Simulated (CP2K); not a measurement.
Runs of CP2K 2026.2 on HfS2. Symmetry: P-3m1, No. 164, trigonal system. The conventional cell has a = 3.640 Å, b = 3.640 Å, c = 6.056 Å, α = 90.00°, β = 90.00°, γ = 120.00°. Around Hf (site symmetry -3m) lie 6 S at 2.54 Å. S (site symmetry 3m) is surrounded by 3 Hf at 2.54 Å. The cell is a database's computed one.

```csv
level,gap on the mesh (eV),pressure (GPa),largest force (eV/Å)
LDA,1.11,-3.1,0.06
TPSS,1.37,1.0,0.19
PW91,1.27,(c),(a)
AM05,1.19,(d),0.04
PBEsol,1.18,-1.7,-
PBE,1.27,(b),0.12
OLYP,1.40,1.1,0.19
```

Alike in all rows: task single point; potentials or basis POTENTIAL_UZH Hf GTH-PBE-q12, S GTH-PBE-q6; TZVP-MOLOPT-PBE-GTH basis; no spin polarisation; cell as given; k mesh 8 × 8 × 5; smearing fermi-dirac 0.05 eV.

Estimate the missing entries.

(a) 0.11; (b) 0.8; (c) 0.7; (d) -1.3.

Caveats: spin-orbit coupling is left out, which moves the levels of the heavy elements; an odd mesh through Γ misses points on the zone boundary, where band edges often lie; the basis of atomic orbitals isn't converged, which shifts pressures, moduli and gaps; the potentials were made for another functional, which shifts forces and pressure (some runs); this functional lacks dispersion, which binds the layers, so the pressure and a relaxed spacing across them are unreliable (some runs).

A k mesh can miss the band edges, and the runs leave out spin-orbit coupling on Hf.

Wall times with 3 atoms in the input: PW91 single point, 34 s; LDA single point, 34 s; PBEsol single point, 35 s; AM05 single point, 36 s; PBE single point, 36 s; OLYP single point, 38 s; TPSS single point, 83 s. They ran on one thread of Arm Neoverse V1. Launch command: `OMP_NUM_THREADS=1 cp2k.psmp -i hfs2_scf.inp -o hfs2_scf.out`. Each time covers all that its run computed. The hosts were shared, so the times are rough.
